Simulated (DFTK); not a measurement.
## HfS2 in DFTK: convergence with cutoff

HfS2:

```
Hf S
1.0
     3.73424    0.00000    0.00000
    -1.86712    3.23395    0.00000
     0.00000    0.00000    6.21292
Hf S
1 2
Direct
  0.00000 0.00000 0.00000
  0.33333 0.66667 0.23605
  0.66667 0.33333 0.76395
```

The cell is a database's computed one.

The cell isn't the ideal one: cell stretched.

| Quantity | Value |
| --- | --- |
| Program | DFTK 0.8.2 |
| Task | convergence study |
| Functional | PBEsol |
| Potentials or basis | dojo.nc.sr.pbesol.v0_4_1.standard.upf (PBEsol) |
| Cutoff | 272 eV |
| k mesh | 4 × 4 × 2 |
| Occupations | fermi-dirac, width 0.15 eV |
| Spin | no spin polarisation |

These are the settings of the first run; the series varies cutoff, with any setting tied to it.

Hardware: 1 thread of Intel(R) Xeon(R) Platinum 8488C (Sapphire Rapids) (shared host).

Problem. The values tried are 272.114 eV, 353.748 eV, 435.382 eV, 544.228 eV, 680.285 eV, 789.13 eV, 952.399 eV, 1142.88 eV, loosest first. From which on does the largest force stay within 0.005 eV/Å of the tightest run that finished?

Solution. From 544.228 eV on.

| cutoff | energy less the tightest run, at zero smearing (meV/atom) | pressure (GPa) | largest force (eV/Å) | gap on the mesh (eV) | SCF cycles |
| --- | --- | --- | --- | --- | --- |
| 272.114 eV | 1790.73 | -28.48 | 0.848 | 1.227 | 12 |
| 353.748 eV | 742.16 | -20.10 | 0.873 | 1.193 | 12 |
| 435.382 eV | 261.49 | -14.07 | 0.892 | 1.199 | 12 |
| 544.228 eV | 45.57 | -9.24 | 0.901 | 1.206 | 11 |
| 680.285 eV | 2.28 | -7.46 | 0.901 | 1.208 | 11 |
| 789.13 eV | 0.30 | -7.31 | 0.901 | 1.208 | 12 |
| 952.399 eV | 0.12 | -7.30 | 0.901 | 1.208 | 11 |
| 1142.88 eV | 0.00 | -7.30 | 0.901 | 1.208 | 11 |

Against the tightest run, the energy stays within 1 meV/atom from 789.13 eV on; the pressure stays within 0.1 GPa from 789.13 eV on; the gap on the mesh stays within 0.01 eV from 435.382 eV on. The tightest run that finished is the yardstick and may itself not be fully converged.

Caveat, for the tightest run too: the k mesh is coarse (spacing up to 0.51 Å⁻¹), so the values aren't converged; spin-orbit coupling is left out, which moves the levels of the heavy elements; this functional lacks dispersion, which binds the layers, so the pressure and a relaxed spacing across them are unreliable.

Timing: 8 timed runs behind this needed 5.6 to 38 s of wall time each (median 14 s), on one thread of Intel Xeon Platinum 8488C (Sapphire Rapids). Launch command: `julia --threads=1 run.jl`. The machines were shared with other jobs.
